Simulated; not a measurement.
InAs:

```
In As
1.0
     4.31140    0.00000    0.00000
    -2.15570    3.73378    0.00000
     0.00000    0.00000    7.08879
In As
2 2
Cartesian
  0.0000 2.4892 0.0042
  2.1557 1.2446 3.5486
  0.0000 2.4892 2.6577
  2.1557 1.2446 6.2021
```

Measurements of this composition are mostly on another form, of space group No. 216.

Program: an electronic-structure code. Alike in all runs: task band structure; potentials or basis built-in PAW; no spin polarisation; cell as given; k mesh 4 × 4 × 2; smearing fermi-dirac 0.05 eV; the mesh is coarse, so values aren't converged.

Problem. Order these runs on this cell by their band gap on the k mesh, lowest first.
A. level PBEsol0; cutoff (eV) 420
B. level HSEsol; cutoff (eV) 420
C. level r2SCAN50; cutoff (eV) 500

Solution. B (0.30 eV), A (0.93 eV), C (2.54 eV).

Caveats: all runs use coarse meshes; spin-orbit coupling is left out, which moves the levels of the heavy elements.

Cost: 3 timed runs behind this (inputs of 4 atoms) needed 9.9 to 15 min of wall time each, on 2 threads of Intel Xeon at 2.5 GHz (Skylake/Cascade Lake). The hosts were shared, so the times are rough. The program was a development build.
